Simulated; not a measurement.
Computed with DFT PBE, scalar-relativistic, plane waves, PAW.

Plane waves to 420 eV, a k mesh through Γ of 10×10×8 on the computed 3-atom cell and Gaussian smearing (0.10 eV); no spin polarisation.

Structure with the computed forces (eV/Å) in the last three columns:

```xyz
3
Lattice="4.4927 0.0000 -0.0019 -2.2463 3.9561 0.0009 -0.0019 0.0000 4.6007" Properties=species:S:1:pos:R:3:forces:R:3 pbc="T T T" pressure_GPa=-3.48
Sr    2.2463    1.3106   -0.0009    0.0000    0.0300    0.0000
Si   -0.0010    2.6033    2.3003    0.0000    0.1810    0.0000
Ge   -0.0010    0.0421    2.3003    0.0000   -0.2110    0.0000
```

Stress tensor (GPa, compression positive):

```
-4.96  0.00  0.02
 0.00 -3.39  0.00
 0.02  0.00 -2.09
```

Time and hardware: the PBE single point behind this (3 atoms in its input) took 71 s on one thread (processor not recorded). The program was a development build.
